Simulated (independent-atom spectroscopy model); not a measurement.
Simulated without chemical shifts from Dirac-Slater cross sections, dipole angular factors and TPP-2M paths; analyser transmission is flat. The TPP-2M gap parameter is set to 0, which shortens the paths if the solid is an insulator. Listed are full shells bound by more than 14 eV, with kinetic energy above 150 eV and area above 1 % of the strongest (a doublet is listed only if both partners pass the cuts on binding and kinetic energy, and then whole if its stronger partner passes 1 %); Auger lines and the 2s levels of N, O and F are left out, and shallow levels are bands in real solids. Conditions: photon energy 1486.7 eV, 54.7° between source and analyser; density 9.546 g/cm³.

Q: Which composition gives this spectrum?

```tsv
binding energy (eV)	relative intensity
18.1	13.3
20.1	1.4
20.7	9.4
21.6	0.74
83.3	10.9
106.4	4.2
134.2	7.8
136.0	5.4
136.9	100.0
141.7	78.4
147.0	4.3
270.0	10.7
280.3	5.5
358.7	4.4
412.2	87.2
434.3	58.4
643.5	35.9
761.9	10.6
891.8	8.7
```

In this model the signal per atom, relative to the largest, is 1.00 for the peak at 136.9, 0.321 for the peak at 270.0.

A. Sr₂Pb₃
B. SrPb₃
C. Sr₂Pb
D. SrPb

A: B. Assignments: 18.1 Pb 5d5/2, 20.1 Sr 4p3/2, 20.7 Pb 5d3/2, 21.6 Sr 4p1/2, 83.3 Pb 5p3/2, 106.4 Pb 5p1/2, 134.2 Sr 3d5/2, 136.0 Sr 3d3/2, 136.9 Pb 4f7/2, 141.7 Pb 4f5/2, 147.0 Pb 5s, 270.0 Sr 3p3/2, 280.3 Sr 3p1/2, 358.7 Sr 3s, 412.2 Pb 4d5/2, 434.3 Pb 4d3/2, 643.5 Pb 4p3/2, 761.9 Pb 4p1/2, 891.8 Pb 4s. Intensity over signal per atom gives Pb 100.0/1.00 ≈ 100, Sr 10.7/0.321 ≈ 33, in the ratio 3 : 1.
